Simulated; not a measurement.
ZnCu2SnS4: the effect of strain

Crystal: ZnCu2SnS4.

```
Sn Zn Cu S
1.0
    -2.59055    2.59055    5.39559
     2.59055   -2.59055    5.39559
     2.59055    2.59055   -5.39559
Sn Zn Cu S
1 1 2 4
Direct
  0.50000 0.50000 0.00000
  0.00000 0.00000 0.00000
  0.75000 0.25000 0.50000
  0.25000 0.75000 0.50000
  0.10878 0.10878 0.48407
  0.62470 0.62470 0.51593
  0.37530 0.89122 0.00000
  0.89122 0.37530 0.00000
```

The cell is a database's computed one.

Alike in all runs:

```yaml
Program: an electronic-structure code
Task: single point
Functional: PBEsol
Potentials_or_basis: built-in PAW
Cutoff: "420 eV (not typed: the program's choice for these potentials)"
k_mesh: 6 × 6 × 6
Occupations: fermi-dirac, width 0.05 eV
Spin: no spin polarisation
Kind_of_strain: biaxial
```

| strain | pressure (GPa) | largest force (eV/Å) |
| --- | --- | --- |
| -0.04 | 6.8 | 0.39 |
| -0.02 | 2.6 | 0.28 |
| -0.01 | 0.8 | 0.24 |
| 0 | -0.8 | 0.20 |
| 0.01 | ? | ? |
| 0.02 | -3.6 | 0.16 |
| 0.04 | -5.8 | 0.15 |

What does the run with strain 0.01 give?

Pressure -2.3 GPa; largest force 0.18 eV/Å.

Worked out: A parabola through the other rows of the pressure, of slope -140 GPa per unit of strain there, gives -2.3 GPa, against the run's -2.3. A parabola through the other rows of the largest force, of slope -2.17 eV/Å per unit of strain there, gives 0.18 eV/Å, against the run's 0.18.

Caveats: the PAW data sets come from PBE, with cores solved anew for the run's functional, which leaves a small shift of forces and pressure; the run has no spin polarisation (some runs).

Cost: 7 timed runs behind this (PBEsol single point; inputs of 8 atoms) needed 5.3 to 7.4 s of wall time each (median 5.7 s), on 4 threads of Arm Neoverse V2. Launch command: `dft run input.yaml --threads 4 --pin off --max-ram 11264MiB --backend cpu --events-out ev --progress --plain --runs-dir out`. The hosts were shared, and the program was a development build.
